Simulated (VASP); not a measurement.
# Li₂S: molecular dynamics with a thermostat

Li₂S, Fm-3m (no. 225), 12 atoms in the cell. PBE, molecular dynamics; PAW potentials S, Li (PBE set).

Ensemble: Nose-Hoover; Target temperature (K): 600.

## Input

INCAR:
```
GGA      = PE             # functional
PREC     = Normal         # precision mode
ENCUT    = 260            # plane-wave cutoff, eV
EDIFF    = 1E-6           # SCF threshold, eV
NELMIN   = 4            
NELM     = 60             # most SCF steps
ALGO     = Normal         # electronic algorithm
LREAL    = Auto         
LASPH    = T              # aspherical terms in the spheres
ISMEAR   = 0              # smearing method
SIGMA    = 0.05           # smearing width, eV
ISYM     = 0            
LWAVE    = F              # write WAVECAR
LCHARG   = F              # write CHGCAR
IBRION   = 0              # ionic algorithm
NSW      = 60             # ionic steps
POTIM    = 1.0            # step
TEBEG    = 600          
ISIF     = 2              # what is computed and relaxed
RANDOM_SEED= 322110 0 0   
MDALGO   = 2            
SMASS    = 0            
KPAR     = 2             
```

KPOINTS:
```
k-points
0
Monkhorst-Pack
  2 2 2
```

POSCAR:
```
Li2S
1.0
    5.6890000000      0.0000000000      0.0000000000
    0.0000000000      5.6890000000      0.0000000000
    0.0000000000      0.0000000000      5.6890000000
S Li
4 8
Direct
    0.0000000000      0.0000000000      0.0000000000
    0.0000000000      0.5000000000      0.5000000000
    0.5000000000      0.0000000000      0.5000000000
    0.5000000000      0.5000000000      0.0000000000
    0.2500000000      0.2500000000      0.7500000000
    0.2500000000      0.7500000000      0.7500000000
    0.2500000000      0.7500000000      0.2500000000
    0.2500000000      0.2500000000      0.2500000000
    0.7500000000      0.2500000000      0.2500000000
    0.7500000000      0.7500000000      0.2500000000
    0.7500000000      0.7500000000      0.7500000000
    0.7500000000      0.2500000000      0.7500000000
```

Commands:
```
cat potpaw_PBE.64/S/POTCAR potpaw_PBE.64/Li/POTCAR > POTCAR
mpirun -np 2 vasp_std > vasp.out
```

## Result

- Mean temperature (K): 562
- Rise of the mean potential energy above the start (meV/atom): 109.6
- Electronic steps per ionic step after the first: 4.1

Course of the run:

| Time (fs) | Temperature (K) | Potential energy less the first (meV/atom) |
|---|---|---|
| 1 | 600 | 0.0 |
| 6 | 553 | 5.9 |
| 10 | 473 | 17.5 |
| 15 | 385 | 36.4 |
| 19 | 358 | 52.1 |
| 24 | 423 | 70.4 |
| 28 | 599 | 84.8 |
| 33 | 951 | 107.3 |
| 37 | 1075 | 133.5 |
| 42 | 765 | 173.5 |
| 46 | 453 | 201.5 |
| 51 | 281 | 220.6 |
| 55 | 345 | 220.3 |
| 60 | 711 | 204.6 |

REPORT:
```
MDALGO =   2
               SCALING =       0
                 CNEXP =     9.000   14.000
           RANDOM_SEED =            322110                0                0

   original number of atomic DOF:         33
   number of independent constraints:      0
   number of active DOF:                  33

========================================
         MD step No.       1
========================================

  Atomic velocities initialized by STEP_tb

  >Energies
                    E_tot             E_pot             E_kin               EPS                ES
   e_b>   -0.46979954E+02   -0.47833076E+02    0.85312130E+00    0.00000000E+00    0.00000000E+00

  >Temperature
               T_sim     T_inst
   tmprt>    600.000    600.000

  >Thermostat:
           s(n+1) sdot(n+1)      s(n)   sdot(n)        Qs
   s_b>   0.00000   0.00000   0.00000   0.00000   0.04123

           RANDOM_SEED =            322110               72                0

[... steps left out ...]

========================================
         MD step No.      60
========================================

  >Energies
                    E_tot             E_pot             E_kin               EPS                ES
   e_b>   -0.46978977E+02   -0.45378466E+02    0.10104814E+01    0.15735001E+00   -0.27683424E+01

  >Temperature
               T_sim     T_inst
   tmprt>    600.000    710.671

  >Thermostat:
           s(n+1) sdot(n+1)      s(n)   sdot(n)        Qs
   s_b>  -1.66850  -0.04433  -1.62248  -0.04770   0.04123

           RANDOM_SEED =            322110               72                0
```

OSZICAR:
```
N       E                     dE             d eps       ncg     rms          rms(c)
DAV:   1     0.775964683068E+02    0.77596E+02   -0.79882E+03   184   0.636E+02
DAV:   2    -0.402193972798E+02   -0.11782E+03   -0.11201E+03   268   0.137E+02
DAV:   3    -0.488403417728E+02   -0.86209E+01   -0.85934E+01   240   0.417E+01
DAV:   4    -0.489696170499E+02   -0.12928E+00   -0.12920E+00   240   0.628E+00
DAV:   5    -0.489722829439E+02   -0.26659E-02   -0.26657E-02   240   0.870E-01    0.836E+00
DAV:   6    -0.478580730781E+02    0.11142E+01   -0.26140E+00   219   0.581E+00    0.660E+00
DAV:   7    -0.477955867988E+02    0.62486E-01   -0.55882E-01   226   0.283E+00    0.356E+00
DAV:   8    -0.478299287916E+02   -0.34342E-01   -0.39031E-02   212   0.114E+00    0.710E-01
DAV:   9    -0.478300001064E+02   -0.71315E-04   -0.81783E-04   226   0.162E-01    0.356E-01
DAV:  10    -0.478330990147E+02   -0.30989E-02   -0.46140E-03   184   0.325E-01    0.132E-01
DAV:  11    -0.478330676316E+02    0.31383E-04   -0.33509E-04   240   0.726E-02    0.987E-03
DAV:  12    -0.478330754272E+02   -0.77956E-05   -0.13379E-05   219   0.189E-02    0.257E-02
[... left out ...]
     58 T=   526. E= -.46978996E+02 F= -.45285441E+02 E0= -.45285441E+02  EK= 0.74801E+00 SP= -.26E+01 SK= 0.16E+00
     59 T=   613. E= -.46978894E+02 F= -.45330069E+02 E0= -.45330069E+02  EK= 0.87131E+00 SP= -.27E+01 SK= 0.17E+00
[... last step whole ...]
       N       E                     dE             d eps       ncg     rms          rms(c)
DAV:   1    -0.453784636283E+02   -0.48394E-01   -0.42334E-06   248   0.785E-01    0.720E-03
DAV:   2    -0.453784660734E+02   -0.24451E-05   -0.25187E-05   184   0.260E-02    0.540E-03
DAV:   3    -0.453784660312E+02    0.42126E-07   -0.33814E-07   176   0.411E-03    0.375E-03
DAV:   4    -0.453784659958E+02    0.35462E-07   -0.14709E-07   127   0.236E-03
     60 T=   711. E= -.46978977E+02 F= -.45378466E+02 E0= -.45378466E+02  EK= 0.10105E+01 SP= -.28E+01 SK= 0.16E+00
```

Limits: 60 fs of 12 atoms are too short for converged averages.

VASP 6.6.1 took 211 s on 2 cores (AMD EPYC 7571), a shared host.
